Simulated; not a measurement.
Relaxation of BaS₂

All numbers below come from DFT r2SCAN, scalar-relativistic, plane waves, PAW. (500 eV cutoff, 8×8×4 k-mesh, Gaussian smearing of 0.02 eV, no spin polarisation)

What was changed: relaxed at -3 GPa.

Command:

```bash
dft run input.yaml --threads 1 --pin off --max-ram 2560MiB --backend cpu --events-out ev --progress --plain --runs-dir out
```

Input:

```yaml
crystal:
  lattice:
    - [4.7214946808, -2.4149969806, -9.9819e-06]
    - [4.7214946808, 2.4149969806, -9.9819e-06]
    - [-4.339334118, 0.0, 8.0661491289]
  atoms:
    - { symbol: Ba, position: [0.8569636642, 0.1430363358, 0.25] }
    - { symbol: Ba, position: [0.1430363358, 0.8569636642, 0.75] }
    - { symbol: S, position: [0.8081824765, 0.5146232971, 0.0210683277] }
    - { symbol: S, position: [0.4853767029, 0.1918175235, 0.4789316723] }
    - { symbol: S, position: [0.1918175235, 0.4853767029, 0.9789316723] }
    - { symbol: S, position: [0.5146232971, 0.8081824765, 0.5210683277] }
basis:
  ecutwfc: 500
kpoints:
  mp_grid: { grid: [8, 8, 4] }
hamiltonian:
  xc: r2scan
scf:
  occupations: { method: gaussian, width: 0.02 }
output:
  forces: true
  stress: true
  eigenvalues: true
relax:
  adjacent_minimum: "off"
  f_tol: 0.008
  max_steps: 50
  cell: { stress_tol: 0.08, p_target: -3.0 }
```

F is the free energy. Steps run on the plane waves of an earlier cell, but the last one, and at times one on the way, on a freshly chosen basis, so a repeated geometry can differ a little in energy. The relaxation lowers the enthalpy F + PV at the target pressure, so F itself can rise.

Steps:

| step | F − F(1) (eV) | largest force component (eV/Å) | V (Å³/atom) | P (GPa) |
| --- | --- | --- | --- | --- |
| 1 | 0.0000 | 0.180 | 30.658 | -1.23 |
| 2 | 0.1940 | 0.041 | 33.099 | -3.13 |
| 3 | 0.1777 | 0.012 | 32.977 | -3.02 |
| 4 | 0.1766 | 0.002 | 32.970 | -3.00 |
| 5 | 0.1757 | 0.002 | 32.970 | -3.00 |

Relaxed structure:

```xyz
6
Lattice="4.8365 -2.4831 -0.0246 4.8365 2.4831 -0.0246 -4.4871 0.0000 8.2588" Properties=species:S:1:pos:R:3 pbc="T T T"
Ba    3.7148   -1.7806    2.0401
Ba    1.4712    1.7806    6.1695
S     6.3311   -0.7368    0.1135
S     1.0984   -0.7368    3.9667
S    -1.1451    0.7368    8.0961
S     4.0876    0.7368    4.2429
```

Symmetry: C2/c, No. 15, monoclinic system. Conventional cell: a = 9.673 Å, b = 4.966 Å, c = 9.399 Å, α = 90.00°, β = 118.81°, γ = 90.00°. Ba (site symmetry 2) has 8 S at 3.26 to 3.41 Å as nearest neighbours. S (site symmetry 1) has 1 S at 2.13 Å as nearest neighbours.

The run converged. The run took 4.5 min on 1 thread of Arm Neoverse V1 (shared host), peak memory 1.1 GiB.